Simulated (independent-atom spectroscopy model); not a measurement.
## Electron-excited X-ray lines of LaCuSO

Material: LaCuSO, density 6.117 g/cm³ (from a cell in the Crystallography Open Database). Line intensities are computed for a thin foil, without absorption or detector efficiency. Only a fixed set of main lines is modelled (Kα, Kβ; from Sc Lℓ, Lη, Lα, Lβ1-4,6,15, Lγ1-3; from Gd Mα and Mβ, which are rough), and Siegbahn partners within 80 eV are merged at their weighted mean. Lines under 0.5 % are left out.

Input settings:

```yaml
task: "edx"
elements: ["La", "Cu", "S", "O"]
counts: [1, 1, 1, 1]
density: 6.117   # g/cm^3
beam_energy: 200.0   # keV
range_end: 40   # keV
```

Conditions: 200 keV beam, spectrum up to 40 keV.

| energy (keV) | assignment | relative intensity |
| --- | --- | --- |
| 0.525 | O Kα1,2 | 51.5 |
| 0.811 | Cu Lℓ | 6.2 |
| 0.831 | Cu Lη | 1.5 |
| 0.929 | Cu Lα1,2 | 100.0 |
| 0.949 | Cu Lβ1 | 25.7 |
| 1.022 | Cu Lβ3,4 | 5.1 |
| 2.307 | S Kα1,2 | 93.4 |
| 2.464 | S Kβ1,3 | 5.8 |
| 4.121 | La Lℓ | 3.6 |
| 4.529 | La Lη | 1.1 |
| 4.649 | La Lα1,2 | 93.6 |
| 5.042 | La Lβ1 | 41.5 |
| 5.062 | La Lβ4 | 6.4 |
| 5.143 | La Lβ3 | 9.8 |
| 5.212 | La Lβ6 | 0.83 |
| 5.384 | La Lβ2,15 | 15.3 |
| 5.792 | La Lγ1 | 6.9 |
| 6.069 | La Lγ2,3 | 3.8 |
| 8.041 | Cu Kα1,2 | 95.5 |
| 8.905 | Cu Kβ1,3 | 12.8 |
| 33.034 | La Kα2 | 6.3 |
| 33.442 | La Kα1 | 11.5 |
| 37.720 | La Kβ3 | 1.2 |
| 37.801 | La Kβ1 | 2.3 |
| 38.728 | La Kβ2 | 0.74 |

Q: How do the shares of the listed intensity compare with the atomic fractions?

A: Cu: 41.0 % of the intensity, 25.0 % of the atoms; La: 34.0 % of the intensity, 25.0 % of the atoms; S: 16.5 % of the intensity, 25.0 % of the atoms; O: 8.6 % of the intensity, 25.0 % of the atoms. Ionisation cross sections and fluorescence yields differ from line to line.
